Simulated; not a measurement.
Crystal: SrFe2As2.

```
CELL_PARAMETERS angstrom
0.00000 2.78915 6.14825
2.75875 0.00000 6.14825
2.75875 2.78915 0.00000
ATOMIC_POSITIONS crystal
Sr 0.00000 0.00000 0.00000
As 0.63880 0.63880 0.36120
As 0.36120 0.36120 0.63880
Fe 0.25000 0.25000 0.25000
Fe 0.75000 0.75000 0.75000
```

Base run:

```yaml
Program: an electronic-structure code
Functional: PBEsol
Potentials_or_basis: built-in PAW
Cutoff: 420 eV
Density_cutoff: 1680 eV
k_mesh: 7 × 7 × 7
Occupations: fermi-dirac, width 0.05 eV
Spin: collinear spin, ferromagnetic start
Starting_moments: "[0.0, 0.0, 0.0, 3.0, 3.0] μB"
```

Its results: band gap on the k mesh none (metal or under the smearing width); pressure -5.6 GPa; net moment 0.00 μB per cell; site moments Sr +0.00; As -0.00; Fe +1.69, -1.69 μB; largest force 1.032 eV/Å.

**Question.** After a change of settings the same cell gave: band gap on the k mesh none (metal or under the smearing width); pressure -10.0 GPa; net moment 0.00 μB per cell; site moments Sr +0.00; As -0.00; Fe +1.37, -1.37 μB; largest force 1.509 eV/Å. Which change was it?
A. functional from PBEsol to r2SCAN; cutoff from 420 eV to 500 eV; density cutoff from 1680 eV to 2000 eV
B. functional from PBEsol to LDA
C. functional from PBEsol to BLYP

**Answer.** B.

LDA binds more tightly than PBEsol, so the same cell stands under less pressure.

Caveats: the PAW data sets come from PBE, with cores solved anew for the run's functional, which leaves a small shift of forces and pressure; forces of over 1 eV/Å show positions far from the minimum, so gaps and moduli don't describe the material at rest.

Not every run made on this cell is shown here.

Wall time of the runs with 5 atoms in the input: r2SCAN band structure, 37 s; BLYP band structure, 88 s; LDA band structure, 2.1 min; PBEsol band structure, 2.7 min. They ran on 2 threads of various AMD EPYC and Intel Xeon processors. Launch command: `dft run input.yaml --threads 2 --pin off --max-ram 5632MiB --backend cpu --events-out ev --progress --plain --runs-dir out`. Each time covers all that its run computed. The hosts were shared with other jobs. The program was a development build.
